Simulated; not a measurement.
## Ionic part of the dielectric constant of BP at 8 GPa, mode by mode

Theory: DFT LDA, scalar-relativistic, plane waves, PAW. Plane waves to 420 eV; Γ-centred k mesh 12×12×8; fixed occupations. No spin polarisation. Phonons by linear response, acoustic sum rule imposed.

It takes space group P6_3mc (No. 186, hexagonal). Conventional cell: a = 3.114 Å, b = 3.114 Å, c = 5.170 Å, α = 90.00°, β = 90.00°, γ = 120.00°. B (site symmetry 3m) has 4 P at 1.91 to 1.93 Å as nearest neighbours. Around P (site symmetry 3m) lie 4 B at 1.91 to 1.93 Å.

Other phases may be more stable at this pressure. The bands were filled as in an insulator; under compression the gap may have closed between mesh points.

The primitive cell has V = 43.41 Å³ and ε∞,xx = 8.991. Each polar mode adds Δε = (4.92064×10⁷/V)·S/ν² along x, with S its oscillator strength in e²/amu, ν in cm⁻¹ and V in Å³.

**Question.** From these modes, find each Δε and ε0,xx.
```csv
ν (cm⁻¹),S_xx (e²/amu)
852.4,0.1562
```

**Answer.**
| ν (cm⁻¹) | Δε |
| --- | --- |
| 852.4 | 0.24 |

The sum is 0.244, so ε0,xx = 9.23; the run's tensor has 9.23.

**Question.** Where do the longitudinal modes lie for a wave vector along x?

**Answer.** At 864 cm⁻¹. The Lyddane–Sachs–Teller product Π(ν_LO/ν_TO)² = 1.03 matches ε0/ε∞ = 1.03.

This wurtzite form isn't the usual stable structure of the compound at low pressure.

Cost: 1 run of about 2 core-minutes, on Intel Xeon Platinum 8488C (Sapphire Rapids) (shared hosts).